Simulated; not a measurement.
Runs of the program on InRh. Symmetry: Pm-3m, No. 221, cubic system. Conventional cell: a = 3.196 Å, b = 3.196 Å, c = 3.196 Å, α = 90.00°, β = 90.00°, γ = 90.00°. Around In (site symmetry m-3m) lie 8 Rh at 2.77 Å. Rh (site symmetry m-3m) has 8 In at 2.77 Å as nearest neighbours.

```tsv
task	level	spin	cell	k mesh	points for each segment of the path	gap on the mesh (eV)	pressure (GPa)
band structure	RPBE	off	as given	8 × 8 × 8	14	none	10.1
band structure	PBEsol	SOC, no magnetisation	as given	6 × 6 × 6	14	none	-1.2
band structure	LDA	SOC, no magnetisation	as given	6 × 6 × 6	14	none	-5.9
relaxation of cell and atoms	PBEsol	off	relaxed	8 × 8 × 8	-	none	0.0
band structure	revPBE	off	as given	8 × 8 × 8	14	none	(a)
```

Alike in all rows: potentials or basis built-in PAW; cutoff (eV) 420; smearing fermi-dirac 0.05 eV.

Task: Estimate the missing entries.

Result: (a) 9.1.

Caveats: the PAW data sets come from PBE, with cores solved anew for the run's functional, which leaves a small shift of forces and pressure; spin-orbit coupling is left out, which moves the levels of the heavy elements (some runs); the plane-wave basis is chosen anew once the cell has moved, so the energies of steps on either side of that aren't comparable (some runs).

A k mesh can miss the band edges, and rows without SOC leave out spin-orbit coupling on In, Rh.

A gap of «none» marks a metal or a gap under the smearing width.

Runs at the PBE level aren't shown here.

Wall time of the runs with 2 atoms in the input: revPBE band structure, 3.3 s; RPBE band structure, 3.5 s; PBEsol cell relaxation, 8.1 s; LDA band structure with spin-orbit coupling, 14 s; PBEsol band structure with spin-orbit coupling, 20 s. They ran on 2 threads of Intel Xeon at 2.5 GHz (Skylake/Cascade Lake). This isn't a like-for-like benchmark. The hosts were shared, and the program was a development build.
